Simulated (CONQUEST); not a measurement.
Crystal: SnP.

```
CELL_PARAMETERS angstrom
3.84068 0.00000 0.00000
0.00000 3.84068 0.00000
0.00000 0.00000 6.07008
ATOMIC_POSITIONS crystal
Sn 0.00000 0.00000 0.00061
Sn 0.50000 0.50000 0.50061
P 0.00000 0.00000 0.57139
P 0.50000 0.50000 0.07139
```

The cell comes from a database or a generator and needn't be the stable form of this composition.

- Program: CONQUEST 1.3
- Task: single point
- Functional: PBE
- Potentials or basis: PseudoDojo NC PBE, DZP, grid cutoff 120 Ha
- k mesh: 7 × 7 × 5
- Occupations: fermi-dirac, width 0.05 eV
- Spin: no spin polarisation

On this cell: pressure 2.5 GPa; largest force 0.166 eV/Å; band gap on the k mesh none (metal or under the smearing width).

The same run follows on a disturbed copy (atoms moved at random, drawn with an rms of 0.05 Å):

```
CELL_PARAMETERS angstrom
3.84068 0.00000 0.00000
0.00000 3.84068 0.00000
0.00000 0.00000 6.07008
ATOMIC_POSITIONS crystal
Sn 0.01267 0.98861 0.99991
Sn 0.51267 0.48861 0.49991
P 0.48973 0.50039 0.07714
P 0.98973 0.00039 0.57714
```

What does the disturbed cell give?

The energy (extrapolated to zero smearing) moves by +14.6 meV/atom; pressure 3.1 GPa; largest force 0.559 eV/Å; band gap on the k mesh none (metal or under the smearing width).

Forces in eV/Å, atoms in the order of the input:
```
Sn  -0.328  0.173  0.408
Sn  -0.328  0.173  0.408
P    0.338 -0.177 -0.408
P    0.338 -0.177 -0.408
```

Stress tensor (GPa, compression positive):
```
 2.91 -0.57 -0.18
-0.57  3.05  0.08
-0.18  0.08  3.26
```

Caveats: the box holds several primitive cells, so bands are folded and the points are those of the box's own zone; the basis of atomic orbitals isn't converged, which shifts pressures, moduli and gaps.

Of two timed runs behind this (PBE single point), the shorter took 30 s of wall time and the longer 31 s, on one thread of Intel Xeon 6975P-C (Granite Rapids). Launch command: `Conquest`. The hosts were shared, so the times are rough.
